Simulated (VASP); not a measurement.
Crystal: MnCuO2 (Crednerite).

```
Mn Cu O
1.0
     2.76500   -1.44200    0.00000
     2.76500    1.44200    0.00000
    -1.48671    0.00000    5.70755
Mn Cu O
1 1 2
Direct
  0.00000 0.00000 0.00000
  0.50000 0.50000 0.50000
  0.41600 0.41600 0.14300
  0.58400 0.58400 0.85700
```

Base run:

| Item | Value |
| --- | --- |
| Program | VASP 6.6.1 |
| Functional | PBEsol |
| Potentials or basis | VASP PAW PBE potentials, release 64 (Mn_pv, Cu, O) |
| Cutoff | 520 eV |
| k mesh | 9 × 9 × 4 |
| Occupations | fermi-dirac, width 0.02 eV |
| Spin | collinear spin, ferromagnetic start |
| Starting moments | [5.0, 1.0, 0.0, 0.0] μB |

Its results: band gap on the k mesh none (metal or under the smearing width); pressure 15.0 GPa; net moment 3.80 μB per cell; site moments Mn +3.39; Cu +0.05; O +0.07 μB; largest force 6.072 eV/Å.

The run is repeated on the same cell with these changes: hubbard terms from none to Mn d U = 2 eV, Cu d U = 2 eV. What comes out?

Band gap on the k mesh none (metal or under the smearing width); pressure 18.0 GPa; net moment 3.96 μB per cell; site moments Mn +3.62; Cu +0.04; O +0.06 μB; largest force 6.579 eV/Å.

Caveats: the PAW data sets were made with another functional, which shifts forces and pressure a little; the cell's inner coordinates are idealised or old, which leaves forces on the atoms; only a ferromagnetic start was run, and an antiferromagnetic order may lie lower in energy; semilocal functionals often make such compounds metallic where correlation or magnetic order opens a gap, which also shifts bond lengths (some runs).

Run times: of two timed runs behind this (inputs of 4 atoms), the shorter needed 93 s of wall time and the longer 1.7 min, on one MPI rank of Intel Xeon 6975P-C (Granite Rapids). Launch command: `mpirun -np 1 vasp_std > vasp.out`. The hosts were shared with other jobs.
